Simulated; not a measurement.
A 5-atom cell of PbZrO3 (Pm-3m) from a materials database, relaxed with r2SCAN, was run under altered settings. All numbers are computed, without spin polarisation but where a row says otherwise.

```
CELL_PARAMETERS angstrom
4.15953 0.00000 0.00000
0.00000 4.15953 0.00000
0.00000 0.00000 4.15953
ATOMIC_POSITIONS crystal
Zr 0.00000 0.00000 0.00000
Pb 0.50000 0.50000 0.50000
O 0.50000 0.00000 0.00000
O 0.00000 0.00000 0.50000
O 0.00000 0.50000 0.00000
```

The base run's other keys:
```yaml
kpoints:
  mp_grid: { grid: [4, 4, 4] }
hamiltonian:
  xc: hse06
scf:
  occupations: { method: fixed }
  n_extra_bands: 5
```

It takes 12 iterations with 1365 plane waves at 420 eV and 10 k points, and leaves a mean stress of -1.24 GPa. The gap over this mesh is 3.482 eV. It ran on 4 threads of Intel(R) Xeon(R) Processor @ 2.50GHz (Skylake/Cascade Lake), on a shared host.

Outcomes, with energy and stress as changes against the base:
```csv
setting,outcome,ΔF (meV/atom),Δ mean stress (GPa),gap on the mesh (eV),iterations,wall time
"PBE hybrid, exx coeff 0.4, omega 0.1 1/Å",converged,–,-2.6,4.660,16,39 s
scf.occupations: cold 0.001,converged,0.0,0.0,3.482,12,35 s
```
A dash marks a value that wasn't obtained or can't be compared. Stress is positive in compression. The base took 34 s.

- PBE hybrid, exx coeff 0.4, omega 0.1 1/Å. That is 40 % exact exchange, screened with ω = 0.1 1/Å, against HSE06's 25 % screened at 0.208 1/Å. The mean stress moves by -2.6 GPa and the gap on the mesh by +1.178 eV (to 4.660). Totals of different functionals aren't comparable. The program warns that on this mesh the truncation of the exchange isn't bounded, so part of the change can be an error of the mesh.

Within 1 meV an atom, 0.1 GPa and 0.005 eV of the base stay: scf.occupations: cold 0.001.

Spin-orbit coupling is left out; in compounds of Pb, Bi, Tl or Hg it can lower a gap by up to about 1 eV, split its edges or invert the bands.

The stress of a hybrid is loosely converged in these runs.

The meshes of the hybrids are coarse, so their gaps aren't converged to the digits shown.
